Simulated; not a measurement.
# Trial inputs on CaPd

The reference input for the program (plane-wave DFT with PAW):

```yaml
crystal:
  lattice:
    - [3.50568548, 0.0, 0.0]
    - [0.0, 3.50568548, 0.0]
    - [0.0, 0.0, 3.50568548]
  atoms:
    - { symbol: Ca, position: [0.0, 0.0, 0.0] }
    - { symbol: Pd, position: [0.5, 0.5, 0.5] }
basis:
  ecutwfc: 420
kpoints:
  mp_grid: { grid: [6, 6, 6] }
hamiltonian:
  xc: pbe
scf:
  occupations: { method: gaussian, width: 0.1 }
output:
  forces: true
  stress: true
  eigenvalues: true
```

Command:

```bash
dft run input.yaml --threads 1 --pin off --max-ram 1331MiB --backend cpu --events-out ev --progress --plain --runs-dir out
```

The run converges in 8 SCF iterations on 20 irreducible k-points: pressure 2.06 GPa, no gap.

The inputs are trials, many of them unsound on purpose. Their numbers show the effect of the settings and aren't properties of the material. Each trial's input is given as a difference from the reference's; energies are extrapolated to zero smearing where there is one, and pressure is positive in compression. Charged cells sit in a uniform background, and their pressures hang on that convention.

Trial 1:

```diff
+total_charge: -2
 kpoints:
+  band_path: { path: [[0, 0, 0], [0.5, 0, 0], [0.5, 0.5, 0.5]], npoints: 4 }
```

The run converges in 10 SCF iterations on 20 irreducible k-points: pressure -17.24 GPa (with the neutralising background of the charged cell), no gap.

Trial 2:

```diff
 hamiltonian:
+  hubbard: { sites: [{ species: Pd, l: d, u_eff: 3.8 }] }
+relax:
+  adjacent_minimum: "off"
+  f_tol: 0.005
+  max_steps: 10
```

The relaxation ends after 1 step and 10 SCF iterations, 0.00 meV per atom in free energy under its start, at 21.54 Å³/atom: pressure 2.51 GPa, no gap. It warns that the count of filled bands differs between k-points; that the SCF threshold is loose for the stress. Under a U the state reached may not be the lowest.

Trial 3:

```diff
 kpoints:
-  mp_grid: { grid: [6, 6, 6] }
+  mp_grid: { grid: [2, 2, 2] }
 hamiltonian:
-  xc: pbe
+  xc: blyp
 scf:
-  occupations: { method: gaussian, width: 0.1 }
+  occupations: { method: tetrahedron_uncorrected }
+md:
+  timestep: 3.0
+  n_steps: 3
+  ensemble: nvt_langevin
+  temperature: 600
+  initial_velocities: maxwell_boltzmann
+  seed: 63
```

The trajectory runs its 3 steps, with temperatures 300, 311, 459, 407 K; at its end: pressure 7.43 GPa, largest force 0.127 eV/Å, no gap. It warns that the printed bands weren't solved further after the SCF; that forces under tetrahedra are unreliable; that the SCF threshold is loose for the stress. Forces of BLYP on these PAW sets can be off by 10 %.

Trial 4:

```diff
 hamiltonian:
+  dispersion: d3bj
 scf:
+  eigensolver: { kind: davidson, full_accuracy: true }
+  max_iter: 97
```

The run converges in 6 SCF iterations on 20 irreducible k-points: pressure -1.36 GPa, no gap.

Trial 5:

```diff
 kpoints:
-  mp_grid: { grid: [6, 6, 6] }
+  mp_grid: { grid: [4, 6, 5], shift: [0.5, 0.5, 0] }
```

The run converges in 7 SCF iterations on 18 irreducible k-points: energy 71.1 meV per atom below the reference, pressure 0.66 GPa, gap on the sampled k-points 0.68 eV (the reference is a metal, so it comes from the sampling or the changed settings). It warns that the mesh lowers the symmetry.

Trial 6:

```diff
 basis:
-  ecutwfc: 420
+  ecutwfc: 550
 scf:
+  n_extra_bands: 8
```

The run converges in 7 SCF iterations on 20 irreducible k-points: energy 1.40 meV per atom below the reference, pressure 2.06 GPa, no gap.

Wall time of the runs with 2 atoms in the input: PBE single point (4 runs), 0.5 to 0.94 s each; PBE+D3(BJ) single point, 0.94 s; BLYP dynamics run, 1.2 s; PBE+U relaxation, 1.3 s. They ran on one thread (processor not recorded). This isn't a like-for-like benchmark. The program was a development build.
